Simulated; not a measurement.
**MnBr2: the effect of functional**

Crystal: MnBr2.

```
Br Mn
1.0
     3.87027    0.00000    0.00000
    -1.93513    3.35175    0.00000
     0.00000    0.00000    6.27146
Br Mn
2 1
Direct
  0.66667 0.33333 0.75000
  0.33333 0.66667 0.25000
  0.00000 0.00000 0.00000
```

The cell isn't the ideal one: volume scaled by 1.04.

Alike in all runs:

| Property | Result |
| --- | --- |
| Program | unnamed code |
| Task | single point |
| Potentials or basis | built-in PAW |
| k mesh | 8 × 8 × 5 |
| Occupations | fermi-dirac, width 0.05 eV |
| Spin | collinear spin, ferromagnetic start |
| Starting moments | [0.0, 0.0, 4.0] μB |

```csv
functional,cutoff,gap on the mesh (eV),pressure (GPa),largest force (eV/Å)
LDA,420 eV (not typed: the program's choice for these potentials),1.24,-4.8,0.73
PBEsol,420 eV (not typed: the program's choice for these potentials),1.50,-2.9,0.59
r2SCAN,500 eV (not typed: the program's choice for these potentials),?,?,?
```

What does the run with functional r2SCAN give?

gap on the mesh 2.66 eV; pressure -1.1 GPa; largest force 0.44 eV/Å.

Caveats: odd divisions of the mesh miss points on the zone boundary, where band edges often lie, so the gap on the mesh can be too wide; the cell's inner coordinates are idealised or old, which leaves forces on the atoms; the PAW data sets come from PBE, with cores solved anew for the run's functional, which leaves a small shift of forces and pressure; this functional lacks dispersion, which binds the layers, so the pressure and a relaxed spacing across them are unreliable (some runs); the magnetic or orbital state may not be the lowest (some runs).

A k mesh can miss the band edges.

Runs at the PBE level aren't shown here.

Wall times with 3 atoms in the input: r2SCAN single point, 6.2 s on 2 threads of AMD EPYC 9R45 (Zen 5); LDA single point, 7.7 s on 2 threads of AMD EPYC 7R43 (Zen 3); PBEsol single point, 7.8 s on 2 threads of AMD EPYC 7R43 (Zen 3). Launch command: `dft run input.yaml --threads 2 --pin off --max-ram 5632MiB --backend cpu --events-out ev --progress --plain --runs-dir out`. This isn't a like-for-like benchmark. The hosts were shared, so the times are rough. The program was a development build.
